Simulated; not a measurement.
# SrMg2Sb2: a jump into a vacancy on the Mg sites, part 4 of 4

The task, for SrMg2Sb2: estimate the barrier for vacancy migration on the Mg sites.

DFT PBE, scalar-relativistic, plane waves, PAW.

## (7) Band of images

The two relaxed ends go in as crystal.atoms and final_atoms; 5 inner images and the ends make 7 in all. The order of the saddle is not checked (order_check: false).

Contents of input.yaml:

```yaml
crystal:
  lattice:
    - [-2.3733958886, 4.1108422656, -7.8786605266]
    - [-2.3733958886, 4.1108422656, 7.8786605266]
    - [9.4935835546, 0.0, 0.0]
  atoms:
    - { symbol: Sr, position: [0.0013312331, -0.0065424394, 0.0031279118] }
    - { symbol: Sr, position: [0.5096703512, 0.5017966787, 0.0031279118] }
    - { symbol: Sr, position: [-0.0006669339, -0.0047573709, 0.4945756951] }
    - { symbol: Sr, position: [0.5055726392, 0.4940676277, 0.4996402669] }
    - { symbol: Mg, position: [0.5200173779, 0.1591048286, 0.1791222065] }
    - { symbol: Mg, position: [0.0044877642, 0.6382158553, 0.6607716609] }
    - { symbol: Mg, position: [0.5225558055, 0.1562838967, 0.6607716609] }
    - { symbol: Mg, position: [0.9870567733, 0.3684028942, 0.3250109386] }
    - { symbol: Mg, position: [0.4566080444, 0.8379541654, 0.3250109386] }
    - { symbol: Mg, position: [0.9852575443, 0.3658432426, 0.851100787] }
    - { symbol: Mg, position: [0.4799819243, 0.851495122, 0.8314770463] }
    - { symbol: Sb, position: [0.2178081082, 0.4475326736, 0.1653407818] }
    - { symbol: Sb, position: [0.7024468988, 0.9667932539, 0.1692401527] }
    - { symbol: Sb, position: [0.2007911126, 0.4596713082, 0.6655980782] }
    - { symbol: Sb, position: [0.70592677, 0.9648069656, 0.6655980782] }
    - { symbol: Sb, position: [0.7997981509, 0.5433076169, 0.3314814468] }
    - { symbol: Sb, position: [0.2881738298, 0.0316832958, 0.3314814468] }
    - { symbol: Sb, position: [0.7973663863, 0.5414154002, 0.8387817865] }
    - { symbol: Sb, position: [0.2962417453, 0.0358327927, 0.832074538] }
total_charge: -2
basis:
  ecutwfc: 420
kpoints:
  mp_grid: { grid: [4, 4, 4] }
hamiltonian:
  xc: pbe
scf:
  occupations: { method: gaussian, width: 0.05 }
output:
  forces: true
neb:
  images: 5
  f_tol: 0.05
  max_iterations: 60
  order_check: false
  final_atoms:
    - { symbol: Sr, position: [0.0006669442, 0.0047573822, 0.0054243264] }
    - { symbol: Sr, position: [0.4944273645, 0.5059323548, 0.0003597193] }
    - { symbol: Sr, position: [-0.0013311876, 0.00654247, 0.4968720955] }
    - { symbol: Sr, position: [0.4903296255, 0.4982032831, 0.4968720955] }
    - { symbol: Mg, position: [0.5433919675, 0.1620458489, 0.174989051] }
    - { symbol: Mg, position: [0.0147424453, 0.6341567627, 0.648899208] }
    - { symbol: Mg, position: [0.520018104, 0.1485048568, 0.6685229607] }
    - { symbol: Mg, position: [1.0129432022, 0.6315970835, 0.174989051] }
    - { symbol: Mg, position: [0.4799826061, 0.8408951631, 0.3208777692] }
    - { symbol: Mg, position: [0.9955122454, 0.3617841452, 0.839228354] }
    - { symbol: Mg, position: [0.4774442088, 0.8437161086, 0.839228354] }
    - { symbol: Sb, position: [0.2002018477, 0.4566923888, 0.1685185472] }
    - { symbol: Sb, position: [0.7118261584, 0.9683166995, 0.1685185472] }
    - { symbol: Sb, position: [0.2026336067, 0.458584619, 0.6612182257] }
    - { symbol: Sb, position: [0.7037582623, 0.964167196, 0.6679254583] }
    - { symbol: Sb, position: [0.7821918708, 0.5524673435, 0.3346592142] }
    - { symbol: Sb, position: [0.2975531026, 0.0332067457, 0.3307598483] }
    - { symbol: Sb, position: [0.7992088721, 0.5403286924, 0.8344019205] }
    - { symbol: Sb, position: [0.2940732282, 0.0351930484, 0.8344019205] }
  climbing: immediate
```

Run with:

```
> dft run input.yaml --threads 4 --pin off --max-ram 9216MiB --backend cpu --events-out ev --progress --plain --runs-dir out
```

The log of the run (excerpt; [...] marks lines left out):

```text
Warning: neb: disabling space-group detection — the band's intermediate images generally break the endpoint symmetry, so no spatial operation reduces the k-mesh or symmetrises the density, except that a semilocal band can use its path's symmetry ahead of convergence; time reversal is [...]
Warning: RAYON_NUM_THREADS=4 ignored (pool sized by the plan → 4); use --threads N
[...]
Pseudopotentials: kind: paw
Pseudopotential: Sr, paw, valence charge 10, recommended cutoff 420 eV (normal), Sr.paw
Pseudopotential: Mg, paw, valence charge 10, recommended cutoff 420 eV (normal), Mg.paw
[...]
SCF iter   1: F=—  HF=-79520.987567 eV  |F-HF|=—  |Δ(HF+E_count)|=         —  Δρ=1.93e-2  dr2=2.49e0  ethr=1.77e-3  ⟨swp⟩=9.8  Hψ=26204  notcnv=0  defer=58
[...]
NSCF: frozen V_eff on 36 k-points
NEB image 6
[...]
NSCF: frozen V_eff on 36 k-points
NEB end point (image 0): max|allowed force component| = 1.205e-2 eV/Å (the criterion of neb.relax_end_points is 1.000e-2)
NEB end point (image 6): max|allowed force component| = 1.206e-2 eV/Å (the criterion of neb.relax_end_points is 1.000e-2)
NEB image 1
[...]
NEB image 2
[...]
NEB image 3
[...]
NEB image 4
[...]
NEB image 5
[...]
SCF iter   8: F=—  HF=-79519.506365 eV  |F-HF|=—  |Δ(HF+E_count)|=   3.54e-6  Δρ=5.40e-6  dr2=2.67e-7  ethr=1.61e-9  ⟨swp⟩=2.0  Hψ=7577  notcnv=0  defer=623
```

## (8) The output, continued: band between the two ends

Output, continued (excerpt; [...] marks lines left out):

```text
SCF iter   9: F=-79519.506365 eV  HF=-79519.506365 eV  |F-HF|=1.82e-8  |Δ(HF+E_count)|=   5.20e-7  Δρ=1.36e-6  dr2=1.81e-8  ethr=4.31e-11  ⟨swp⟩=5.0  Hψ=17639  notcnv=0
[...]
NEB iter   1: max|band force component| = 2.024e0 eV/Å  barrier→ = 1.2312 eV  barrier← = 1.2312 eV  CI = image 3  Δτ_max = 0.2000 Å  (63 SCF iters)
[...]
NEB iter   2: max|band force component| = 2.984e-1 eV/Å  barrier→ = 0.6533 eV  barrier← = 0.6533 eV  CI = image 3  Δτ_max = 0.0387 Å  (40 SCF iters)
[...]
NEB iter   3: max|band force component| = 7.795e-2 eV/Å  barrier→ = 0.6228 eV  barrier← = 0.6228 eV  CI = image 3  Δτ_max = 0.0304 Å  (35 SCF iters)
NEB image 1
[...]
NEB image 2
[...]
SCF iter   1: F=—  HF=-79519.371285 eV  |F-HF|=—  |Δ(HF+E_count)|=         —  Δρ=9.83e-4  dr2=6.88e-3  ethr=2.60e-6  ⟨swp⟩=3.1  Hψ=19955  notcnv=0
```

## (9) The log goes on: band between the two ends

The log, continued (excerpt; [...] marks lines left out):

```text
[...]
SCF iter   2: F=—  HF=-79519.369378 eV  |F-HF|=—  |Δ(HF+E_count)|=   1.91e-3  Δρ=4.04e-4  dr2=9.57e-4  ethr=2.60e-6  ⟨swp⟩=2.0  Hψ=7668  notcnv=0
[...]
NEB image 3
[...]
NEB image 4
[...]
NEB image 5
[...]
SCF iter   6: F=-79519.687283 eV  HF=-79519.687283 eV  |F-HF|=3.45e-9  |Δ(HF+E_count)|=   1.82e-8  Δρ=1.07e-6  dr2=1.03e-8  ethr=4.31e-11  ⟨swp⟩=4.9  Hψ=14898  notcnv=0
[...]
NEB image 1
NSCF: frozen V_eff on 36 k-points
NEB image 2
[...]
    - { symbol: Sb, position: [0.7058473911866378, 0.9606912235181447, 0.666822634934643] }
    - { symbol: Sb, position: [0.7684089836586624, 0.5533065649805512, 0.33953955915206774] }
    - { symbol: Sb, position: [0.2862958718556464, 0.017784907458217092, 0.3307457326765745] }
    - { symbol: Sb, position: [0.8031230783317465, 0.5356798391889601, 0.8430540869130765] }
    - { symbol: Sb, position: [0.2941526002170708, 0.03930878955203129, 0.833177367326606] }
```

Run time: 14 min. Hardware: 4 threads of an x86-64 CPU, shared host; peak memory 8.8 GiB.

## (10) Images and energies

How the band settled:

```
iteration  largest band force (eV/Å)  highest image (eV)
        1                      2.024               1.231
        2                      0.298               0.653
        3                      0.078               0.623
        4                      0.010               0.619
```

The final band; the path length counts the moves of all atoms, and energies start from image 0:

| image | path (Å) | energy (eV) | atom 8: x, y, z (Å) |
| --- | --- | --- | --- |
| 0 | 0.000 | 0.000 | -0.13, 5.57, -4.87 |
| 1 | 0.551 | 0.123 | -0.43, 5.73, -4.59 |
| 2 | 1.103 | 0.441 | -0.80, 5.94, -4.27 |
| 3 | 1.654 | 0.619 | -1.19, 6.17, -3.94 |
| 4 | 2.205 | 0.441 | -1.57, 6.40, -3.61 |
| 5 | 2.756 | 0.123 | -1.94, 6.60, -3.29 |
| 6 | 3.307 | 0.000 | -2.24, 6.76, -3.00 |

The highest image, positions (Å) and true forces (eV/Å):

```xyz
19
Lattice="-2.373 4.111 -7.879 -2.373 4.111 7.879 9.494 0.000 0.000" Properties=species:S:1:pos:R:3:forces:R:3 pbc="T T T" image=3
Sr    0.068   -0.043   -0.070   -0.007    0.004   -0.002
Sr   -2.508    4.198    0.033    0.002    0.001    0.000
Sr    4.678    0.043    0.070    0.007   -0.004    0.002
Sr    2.508    4.023   -0.033   -0.002   -0.001    0.000
Mg    0.084    2.798   -2.880   -0.005    0.003    0.008
Mg    4.718    2.650    4.985   -0.006    0.004    0.005
Mg    4.703    2.757   -2.942   -0.001   -0.001   -0.003
Mg   -1.187    6.166   -3.939    0.000    0.000    0.000
Mg   -0.084    5.424    2.880    0.005   -0.003   -0.008
Mg    4.776    5.572   -4.985    0.006   -0.004   -0.005
Mg    4.791    5.464    2.942    0.001    0.001    0.003
Sb   -0.086    2.788    1.695   -0.003    0.003    0.002
Sb   -2.418    6.972    2.116    0.001   -0.002   -0.002
Sb    4.667    2.718    2.107    0.003    0.002   -0.002
Sb    2.375    6.851    2.008   -0.007    0.006    0.002
Sb    0.086    5.433   -1.695    0.003   -0.003   -0.002
Sb    2.418    1.250   -2.116   -0.001    0.002    0.002
Sb    4.826    5.504   -2.107   -0.003   -0.002    0.002
Sb    7.118    1.371   -2.008    0.007   -0.006   -0.002
```

## (11) Summary of results

What follows sums up all 4 parts.

| quantity | value |
| --- | --- |
| half-way point above the relaxed vacancy | 0.62 eV |
| straight-line midpoint, unrelaxed | 1.23 eV |
| highest image above the first end | 0.619 eV |
| above the second end | 0.619 eV |
| second end above the first | 0.000 eV |
| iterations | 4 |

What this shows: The half-way point lies 0.62 eV above the relaxed vacancy, with the atom 0.00 Å off the straight line; that is the barrier if the point is a first-order saddle. The barrier reads 0.62 eV, 24 times kT at 300 K; it still moved by 0.004 eV in the last iteration, at the loose tolerance of 0.05 eV/Å. Both ends have the same energy, as equivalent structures must. That the top is a first-order saddle was not checked. A cell of 19 atoms lets the vacancy feel its images, and no correction for its charge of -2 is applied. These runs have no spin-orbit coupling; with Sb it would split and shift bands.
